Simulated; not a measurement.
**CrB: enthalpy against pressure**

CrB, Cmcm, a = 2.904 Å, b = 7.795 Å, c = 2.901 Å. The structure is a COD entry; whether it is the stable form wasn't checked. The program: r2SCAN, PAW, 500 eV, Γ-centred 16×16×14 mesh on 4 atoms, Gaussian smearing 0.10 eV; no spin polarisation. Cell and atoms are relaxed at each pressure, and no other structure is tried, so the rows at high pressure may lie past a change of phase. y is the enthalpy over the state at zero pressure; there V0 = 8.209 Å³/atom. The pressures are the targets, met within 0.02 GPa.

```
P (GPa) y (eV/atom)
   -3.0      -0.1544
    0.0       0.0000
    3.0       0.1530
    8.0       0.4049
   15.0            ?
   30.0       1.4740
   60.0       2.8490
```

Q: Fit y = c1 P + c2 P² + c3 P³ to the other rows, say what c1 and c2 mean, and predict the missing value.

A: Least squares on the rows shown. y = 0.051217 P − 7.6706×10⁻⁵ P² + 2.4127×10⁻⁷ P³. Since dH/dP = V, c1 is V0: 0.051217 eV/GPa × 160.2 = 8.205 Å³ against 8.209; c2 = −V0/(2B0) gives B0 = 334 GPa, where a Birch–Murnaghan fit to the volumes of the same runs (not shown) gives 320 GPa: a cubic over this range folds the higher terms into c2. At P = 15.0 the fit asked for gives 0.7518 eV/atom. The run gave 0.7517 eV/atom, so the fit is 0.0001 eV/atom too high, a small miss on the scale of the series.

The mesh isn't the same in all rows (16×16×14, 16×16×16).

Run times: 7 of the runs behind this (inputs of 4 atoms) needed 2.6 to 3.7 min of wall time each (median 3.4 min), on one thread of Arm Neoverse V1 or Arm Neoverse V2. For example: r2SCAN cell relaxation, 3.4 min. Launch command: `dft run input.yaml --threads 1 --pin off --max-ram 2560MiB --backend cpu --events-out ev --progress --plain --runs-dir out`. The hosts were shared, and the program was a development build.
